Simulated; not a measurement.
**ZnSe (Stilleite): the effect of functional**

ZnSe (Stilleite):

```
Se Zn
1.0
     0.00000    2.81478    2.81478
     2.81478    0.00000    2.81478
     2.81478    2.81478    0.00000
Se Zn
1 1
Direct
  0.75000 0.75000 0.75000
  0.00000 0.00000 0.00000
```

The cell isn't the ideal one: volume scaled by 0.98.

Alike in all runs:

* Program: an electronic-structure code
* Task: single point
* Potentials or basis: all-electron LAPW, scalar-relativistic
* Basis error allowed: 0.001 eV/atom
* k mesh: 8 × 8 × 8
* Occupations: fermi-dirac, width 0.05 eV
* Spin: no spin polarisation

```tsv
functional	cutoff	gap on the mesh (eV)	pressure (GPa)
LDA	317 eV (chosen from the basis error)	1.11	-2.2
PBEsol	316 eV (chosen from the basis error)	1.25	0.2
r2SCAN	316 eV (chosen from the basis error)	?	?
```

Question: What does the run with functional r2SCAN give?

Answer: gap on the mesh 1.96 eV; pressure 1.3 GPa.

Wall-clock times with 2 atoms in the input: LDA single point, 26 s; PBEsol single point, 27 s; r2SCAN single point, 33 s. They ran on one thread of Intel Xeon at 2.5 GHz (Skylake/Cascade Lake). This isn't a like-for-like benchmark. The hosts were shared with other jobs. The program was a development build.
